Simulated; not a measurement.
**CrTe, several self-consistent solutions**

```
Cr Te
1.0
     3.98100    0.00000    0.00000
    -1.99050    3.44765    0.00000
     0.00000    0.00000    6.21100
Cr Te
2 2
Direct
  0.00000 0.00000 0.00000
  0.00000 0.00000 0.50000
  0.33333 0.66667 0.25000
  0.66667 0.33333 0.75000
```

Method: PBE, PAW datasets, plane waves to 420 eV, 10×10×6 Γ-centred mesh, fermi-dirac occupations of width 0.050 eV. The atoms are fixed and numbered as listed; spin is collinear, without spin-orbit coupling.

The cycle has several fixed points for this cell. Moments (μB):

```json
{"state": "A", "Cr1": "0.00", "Cr2": "0.00", "other atoms together": "0.00", "size of the net moment a cell": "0.00"}
{"state": "B", "Cr1": "3.16", "Cr2": "-3.16", "other atoms together": "0.00", "size of the net moment a cell": "0.00"}
{"state": "C", "Cr1": "3.34", "Cr2": "3.34", "other atoms together": "-0.16", "size of the net moment a cell": "7.13"}
```

Site moments are taken in small spheres that don't touch (radius about 0.4 of the atom's shortest bond), so those of the magnetic atoms read low, and they needn't add up to the net moment. State A was run without spin polarisation.

Question: Which state has the lowest energy at zero smearing, and how far up are the others?

Answer: State C (parallel moments) is lowest; B (antiparallel, compensated) lies 28 meV above it, A (without moments) lies 516 meV above it, all counted an atom of the cell.

Question: How much does the cell gain by forming moments?

Answer: 516 meV an atom of the cell, or 1031 meV for each Cr atom, against state A, which has none. In a metal like this the level decides whether moments form at all, so this is no ordering energy.

The cell is that of a Crystallography Open Database entry, unchanged.

Caveats: only orders that fit this cell and collinear spins were tried, so the true order may need a larger cell or canted moments; atoms and cell are not relaxed, and each state would relax in its own way; the k mesh is coarse, so differences of a few meV are uncertain where a state is a metal; one start a pattern, so a lower state of the same pattern may exist.
